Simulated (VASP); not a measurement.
TaCo2:

```xyz
6
Lattice="0.0000 3.3550 3.3550 3.3550 0.0000 3.3550 3.3550 3.3550 0.0000" Properties=species:S:1:pos:R:3 pbc="T T T"
Ta    5.0325    5.0325    5.0325
Ta    3.3550    3.3550    3.3550
Co    2.5162    0.8387    2.5162
Co    2.5162    2.5162    0.8387
Co    0.8387    2.5162    2.5162
Co    0.8387    0.8387    0.8387
```

* Program: VASP 6.6.1
* Task: single point
* Functional: PBE
* Potentials or basis: VASP PAW PBE potentials, release 64 (Ta_pv, Co)
* Cutoff: 520 eV
* k mesh: 7 × 7 × 7
* Occupations: fermi-dirac, width 0.05 eV
* Spin: collinear spin, ferromagnetic start
* Starting moments: [0.0, 0.0, 2.0, 2.0, 2.0, 2.0] μB

On this cell: pressure 1.3 GPa; largest force zero by symmetry; net moment 1.27 μB per cell; site moments Ta -0.03; Co +0.34 μB; band gap on the k mesh none (metal or under the smearing width).

The same run follows on a disturbed copy (atoms moved at random, drawn with an rms of 0.05 Å):

```
Ta Co
1.0
     0.00000    3.35500    3.35500
     3.35500    0.00000    3.35500
     3.35500    3.35500    0.00000
Ta Co
2 4
Direct
  0.75932 0.74923 0.74035
  0.49601 0.50602 0.50548
  0.11996 0.62537 0.11774
  0.12292 0.12382 0.62419
  0.62347 0.12786 0.13038
  0.12696 0.13093 0.12042
```

Task: What changes?

Result: The energy (extrapolated to zero smearing) moves by +5.8 meV/atom; pressure 1.6 GPa; largest force 0.496 eV/Å; net moment 1.23 μB per cell; site moments Ta -0.03; Co +0.33, +0.32 μB; band gap on the k mesh none (metal or under the smearing width).

Forces in eV/Å, atoms in the order of the input:
```
Ta   0.414 -0.055 -0.184
Ta  -0.463 -0.077  0.075
Co   0.315  0.234  0.212
Co   0.160 -0.085  0.092
Co  -0.024 -0.036  0.095
Co  -0.402  0.019 -0.290
```

Stress tensor (GPa, compression positive):
```
 1.57 -0.17  0.08
-0.17  1.48  0.95
 0.08  0.95  1.61
```

Timing: of two timed runs behind this (PBE single point; inputs of 6 atoms), the shorter took 2.2 min of wall time and the longer 27 min, on one MPI rank of Intel Xeon Platinum 8375C (Ice Lake). Launch command: `mpirun -np 1 vasp_std > vasp.out`. The hosts were shared with other jobs.
